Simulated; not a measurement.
Runs of the program on TaF3. The structure is cubic, space group Pm-3m (No. 221). Conventional cell: a = 3.901 Å, b = 3.901 Å, c = 3.901 Å, α = 90.00°, β = 90.00°, γ = 90.00°. Ta (site symmetry m-3m) has 6 F at 1.95 Å as nearest neighbours. Around F (site symmetry 4/mmm) lie 2 Ta at 1.95 Å.

| task | level | potentials or basis | U | cell | cutoff (eV) | points for each segment of the path | hubbard projectors | double counting | gap on the mesh (eV) | pressure (GPa) | relaxed volume (Å³/atom) |
| --- | --- | --- | --- | --- | --- | --- | --- | --- | --- | --- | --- |
| band structure | BLYP | built-in PAW | - | as given | 420 | 14 | - | - | none | 29.7 | - |
| relaxation of cell and atoms | revPBE | built-in PAW | - | relaxed | 420 | - | - | - | none | 0.0 | 17.92 |
| band structure | PBEsol+U | built-in PAW | Ta d U = 2 eV | as given | 420 | 14 | ortho-atomic (the default) | fll (the default) | none | 21.6 | - |
| band structure | revPBE | built-in PAW | - | as given | 420 | 14 | - | - | none | 28.6 | - |
| band structure | PBE | PseudoDojo standard (PBE files) | - | as given | 1143 | 14 | - | - | none | (a) | - |
| relaxation of cell and atoms | PBE+U | built-in PAW | Ta d U = 4.5 eV | relaxed | 420 | - | ortho-atomic (the default) | fll (the default) | none | 0.0 | 17.90 |

Alike in all rows: no spin polarisation; k mesh 7 × 7 × 7; smearing fermi-dirac 0.05 eV.

Problem. Fill in the values left out.

Solution. (a) 24.7.

Caveats: spin-orbit coupling is left out, which moves the levels of the heavy elements (some runs); the PAW data sets come from PBE, with cores solved anew for the run's functional, which leaves a small shift of forces and pressure (some runs); the pressure on the cell as given is tens of GPa (some runs); the volume moved by over 15 % (some runs); the plane-wave basis is chosen anew once the cell has moved, so the energies of steps on either side of that aren't comparable (some runs); the volume moved by +21 % from the deposited cell, more than functionals usually miss (some runs); U without spin polarisation on a metal has little footing (some runs).

A k mesh can miss the band edges, and the runs leave out spin-orbit coupling on Ta.

A gap of «none» marks a metal or a gap under the smearing width.

Wall-clock times with 4 atoms in the input: BLYP band structure, 3.7 s on one thread; PBEsol+U band structure, 3.9 s on 2 threads; revPBE band structure, 5.1 s on one thread; PBE band structure, 8.9 s on 2 threads; revPBE cell relaxation, 14 s on one thread; PBE+U cell relaxation, 15 s on 2 threads. They ran on Intel Xeon at 2.3 GHz or Intel Xeon at 2.7 GHz. Launch command of the longest: `dft run input.yaml --threads 2 --pin off --max-ram 5632MiB --backend cpu --events-out ev --progress --plain --runs-dir out`. This isn't a like-for-like benchmark. The hosts were shared with other jobs. The program was a development build.
